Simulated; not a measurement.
A film clamped to a substrate in HgF2

These are results of an electronic-structure code, DFT r2SCAN, scalar-relativistic, plane waves, PAW, not measurements. The runs took a 500 eV cutoff, a Γ-centred 8×8×8 mesh and Gaussian smearing (0.05 eV). Spin–orbit coupling is left out, which can shift energies with elements as heavy as these. No spin polarisation. Energies are free energies at this smearing, counted from the undisturbed cell; pressure is positive in compression.

Reference structure (as given, not relaxed at this level; it stands at 0.4 GPa, and it needn't be the usual structure):

```
Hg F
1.0
     0.00000    2.77000    2.77000
     2.77000    0.00000    2.77000
     2.77000    2.77000    0.00000
Hg F
1 2
Cartesian
  0.0000 0.0000 0.0000
  1.3850 1.3850 1.3850
  4.1550 4.1550 4.1550
```

The cell (3 atoms, V0 = 42.51 Å³) is strained by p along both x and y and by q along z, fractional coordinates fixed. τp = (1/V0) ∂E/∂p = (σxx + σyy)(1 + p)(1 + q) and τq = (1/V0) ∂E/∂q = σzz(1 + p)², with tension positive.

```
     p q  ΔE (meV/atom)  τp (GPa)  τq (GPa)
 0.000   0.000           0.00     -0.84     -0.42
-0.025   0.000          16.02    -14.07     -4.99
 0.025   0.000          10.67     10.16      3.13
 0.000  -0.025           5.50     -5.11     -4.65
 0.000   0.025           3.35      2.96      3.40
```

Q: Get the second derivatives of the energy density.

A: Central differences give A = ∂τp/∂p = 485 GPa (C11 + C22 + 2 C12), C = ∂τq/∂q = 161 GPa (C33) and the cross term B = ∂τq/∂p = 163 GPa (C13 + C23); ∂τp/∂q = 161 GPa must equal B, and any difference shows higher-order terms. The ions are clamped. In a cubic crystal C11 = C = 161, C12 = B/2 = 81 GPa and A should be 2(C11 + C12) = 485 GPa; the bulk modulus is (C11 + 2 C12)/3 = 108 GPa.

Q: A film of this crystal grows with z along the normal on a substrate that imposes p. How does its thickness respond, and what does the misfit cost?

A: Count p and q from the stress-free cell. A free surface needs τq = 0, so q = −(B/C) p = -1.01 p. The energy density left is (A − B²/C) p²/2 = M p², with the biaxial modulus M = 160 GPa; a misfit of 1 % costs 1.42 meV/atom, against 2.14 meV/atom if the thickness were held.

Cost: 25 of the runs behind this (r2SCAN single point; inputs of 3 atoms) needed 4.6 to 11 s of wall time each (median 8.8 s), on one thread of Arm Neoverse V1. Launch command: `dft run input.yaml --threads 1 --pin off --max-ram 2560MiB --backend cpu --events-out ev --progress --plain --runs-dir out`. The hosts were shared, so the times are rough. The program was a development build.
